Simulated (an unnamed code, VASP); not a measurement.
## CuO in VASP and in the unnamed code

Contents of INCAR:

```
PREC = Accurate ; ENCUT = 520
EDIFF = 1E-7 ; ISMEAR = -1
SIGMA = 0.05 ; LREAL = False
LASPH = True ; NELM = 100
ALGO = Normal ; ISIF = 2
LWAVE = False ; LCHARG = False
GGA = PS ; NBANDS = 25
```

The input KPOINTS:

```
regular mesh
0
Gamma
  6 6 3
```

File POSCAR:

```
CuO
1.0
    2.3446497600     -1.7133998200      0.0000000000
    2.3446497600      1.7133998200      0.0000000000
   -0.8605499100      0.0000000000      5.0594394800
Cu O
2 2
Direct
    0.0032000000      0.4968000000      0.0000000000
    0.4968000000      0.0032000000      0.5000000000
    0.5714000000      0.4056000000      0.2537000000
    0.4056000000      0.5714000000      0.7537000000
```

Contents of input.yaml:

```yaml
crystal:
  lattice:
    - [2.34464976, -1.71339982, 0.0]
    - [2.34464976, 1.71339982, 0.0]
    - [-0.86054991, 0.0, 5.05943948]
  atoms:
    - { symbol: Cu, position: [0.0032, 0.4968, 0.0] }
    - { symbol: Cu, position: [0.4968, 0.0032, 0.5] }
    - { symbol: O, position: [0.5714, 0.4056, 0.2537] }
    - { symbol: O, position: [0.4056, 0.5714, 0.7537] }
hamiltonian:
  xc: pbesol
  pseudopotentials: { kind: paw }
kpoints:
  mp_grid: { grid: [6, 6, 3] }
  band_path:
    path:
      - [[0.0, 0.0, 0.0], [-0.5, -0.5, 0.0], [-0.5249461988, -0.5249461988, 0.3256423996], [-0.5, -0.5, 0.5], [-0.6336779992, -0.3663220008, 0.5]]
      - [[-0.3663220008, 0.3663220008, 0.5], [0.0, 0.0, 0.5], [-0.4750538012, -0.4750538012, 0.6743576004]]
      - [[-0.5, -0.5, 0.0], [-0.612631459, -0.387368541, 0.0]]
      - [[-0.387368541, 0.387368541, 0.0], [0.0, 0.0, 0.0], [-0.5, 0.0, 0.0]]
      - [[-0.5, 0.0, 0.5], [0.0, 0.0, 0.0]]
    npoints: 14
scf:
  occupations: { method: fermi_dirac, width: 0.05 }
  n_extra_bands: 10
output:
  forces: true
  stress: true
  eigenvalues: true
  fatbands: false
```

Alike in both runs: functional PBEsol; k mesh 6 × 6 × 3; occupations fermi-dirac, width 0.05 eV; no spin polarisation.

```csv
,VASP,unnamed code
version,VASP 6.6.1,unnamed code
potentials or method,"VASP PAW PBE potentials, release 64 (Cu, O)",unnamed-code PAW
plane-wave cutoff (eV),520,420
valence electrons in the cell,34,50
task,single point,band structure
```

```csv
,VASP,unnamed code,unnamed code less VASP
gap on the k mesh at the Fermi level (eV),none,none,-
pressure (GPa),-2.0,-2.6,-0.66
largest component of the traceless stress (GPa),1.87,2.25,+0.372
rms of the force components (eV/Å),0.419,0.412,-0.0071
```

Atom by atom the forces differ by 0.022 eV/Å (rms over components). A gap of «none» marks a metal or a gap that the smearing closes. With one functional, cell and mesh, what is left measures potentials, basis and numerics. The two sets of potentials don't hold the same shells in valence.

Caveats: the k mesh is coarse (spacing up to 0.41 Å⁻¹), so the values aren't converged; the run has no spin polarisation; semilocal functionals often make such compounds metallic where correlation or magnetic order opens a gap, which also shifts bond lengths; the PAW data sets were made with another functional, which shifts forces and pressure a little (VASP); the pressure holds a Pulay correction of +0.7 GPa for the finite cutoff (unnamed code); the PAW data sets come from PBE, with cores solved anew for the run's functional, which leaves a small shift of forces and pressure (unnamed code).

Cost of the runs:

|  | VASP | unnamed code |
| --- | --- | --- |
| wall time | not given | 8 s |
| run on | 1 core | 2 threads |
| processor | Intel Xeon Platinum 8488C (Sapphire Rapids) | Arm Neoverse V1 |
| launch command | `mpirun -np 1 vasp_std > vasp.out` | `dft run input.yaml --threads 2 --pin off --max-ram 5632MiB --backend cpu --events-out ev --progress --plain --runs-dir out` |

Each run was timed once on a shared host, so it is rough. A time includes anything else that the run computed. The unnamed code was a development build.
